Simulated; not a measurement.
# Relaxing VO2

Level of theory: DFT PBEsol, scalar-relativistic, plane waves, PAW. (420 eV cutoff, 8×8×12 k-mesh, Gaussian smearing of 0.10 eV, collinear spin)

What was changed: shear of c along a, cell held, atoms relaxed: +3.0 %.

Command:

```bash
dft run input.yaml --threads 1 --pin off --max-ram 2560MiB --backend cpu --events-out ev --progress --plain --runs-dir out
```

Input:

```yaml
crystal:
  lattice:
    - [4.5361267972, 0.0, 0.0]
    - [0.0, 4.5361267972, 0.0]
    - [0.0840576167, 0.0, 2.8019205579]
  atoms:
    - { symbol: V, position: [0.0, 0.0, 0.0], spin: -0.87 }
    - { symbol: V, position: [0.5, 0.5, 0.5], spin: -0.87 }
    - { symbol: O, position: [0.2988425191, 0.299011587, 0.0024044455] }
    - { symbol: O, position: [0.7011574809, 0.700988413, -0.0024044455] }
    - { symbol: O, position: [0.7988425191, 0.200988413, 0.5024044455] }
    - { symbol: O, position: [0.2011574809, 0.799011587, 0.4975955545] }
basis:
  ecutwfc: 420
kpoints:
  mp_grid: { grid: [8, 8, 12] }
hamiltonian:
  xc: pbesol
scf:
  occupations: { method: gaussian, width: 0.1 }
output:
  forces: true
  stress: true
  eigenvalues: true
  populations: true
  write_density: true
  write_potential: true
  elf: true
  volumetric_format: npy
magnetization:
  spin_polarized: true
relax:
  adjacent_minimum: "off"
  f_tol: 0.008
  max_steps: 40
```

F is the free energy.

Steps:

| step | F − F(1) (eV) | largest force component (eV/Å) |
| --- | --- | --- |
| 1 | 0.0000 | 0.069 |
| 2 | -0.0004 | 0.051 |
| 3 | -0.0009 | 0.001 |
| 4 | -0.0009 | 0.001 |

Relaxed structure:

```
CELL_PARAMETERS angstrom
4.53613 0.00000 0.00000
0.00000 4.53613 0.00000
0.08406 0.00000 2.80192
ATOMIC_POSITIONS crystal
V 0.00000 0.00000 0.00000
V 0.50000 0.50000 0.50000
O 0.29864 0.29924 0.00481
O 0.70136 0.70076 0.99519
O 0.79864 0.20076 0.50481
O 0.20136 0.79924 0.49519
```

The structure is monoclinic, space group P2_1/c (No. 14). Conventional cell: a = 2.803 Å, b = 4.536 Å, c = 5.260 Å, α = 90.00°, β = 120.47°, γ = 90.00°. Around V (site symmetry -1) lie 6 O at 1.89 to 1.92 Å. O (site symmetry 1) is surrounded by 3 V at 1.89 to 1.92 Å.

The run converged. It took 71 s on 1 thread of AMD EPYC 9R45 96-Core Processor (Zen 5) (shared host), peak memory 0.94 GiB.